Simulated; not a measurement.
The cell below derives from a database structure.

Input and command of a plane-wave DFT calculation:

```yaml
crystal:
  lattice:
    - [4.17251444, 0.0, 0.0]
    - [0.0, 5.10701752, 0.0]
    - [0.0, 0.0, 4.51171541]
  atoms:
    - { symbol: Al, position: [0.0, 0.0, 0.16111] }
    - { symbol: Al, position: [0.5, 0.5, 0.83889] }
    - { symbol: Cu, position: [0.0, 0.5, 0.16267498] }
    - { symbol: Cu, position: [0.5, 0.0, 0.83732502] }
    - { symbol: Cu, position: [0.0, 0.25094032, 0.6600647] }
    - { symbol: Cu, position: [0.0, 0.74905968, 0.6600647] }
    - { symbol: Cu, position: [0.5, 0.24905968, 0.3399353] }
    - { symbol: Cu, position: [0.5, 0.75094032, 0.3399353] }
basis:
  ecutwfc: 420
kpoints:
  mp_grid: { grid: [4, 4, 4] }
hamiltonian:
  xc: pbe
scf:
  occupations: { method: gaussian, width: 0.1 }
  lower_state_search: "off"
output:
  forces: true
  stress: true
  eigenvalues: true
relax:
  adjacent_minimum: "off"
  f_tol: 0.04
  max_steps: 70
  cell: { stress_tol: 0.4 }
```

```bash
dft run input.yaml --threads 1 --pin off --max-ram 2560MiB --backend cpu --events-out ev --progress --plain --runs-dir out
```

Processor: Intel(R) Xeon(R) Platinum 8259CL CPU @ 2.50GHz (Skylake/Cascade Lake), 1 thread, on a host shared with other jobs.

Problem. Estimate time, memory and problem size.

Solution. About 60 s, peak memory 0.53 GiB. It solves 72 bands at 27 k points (after reduction by symmetry) with about 1969 plane waves (on the last cell), in 27 SCF iterations over 4 ionic steps.
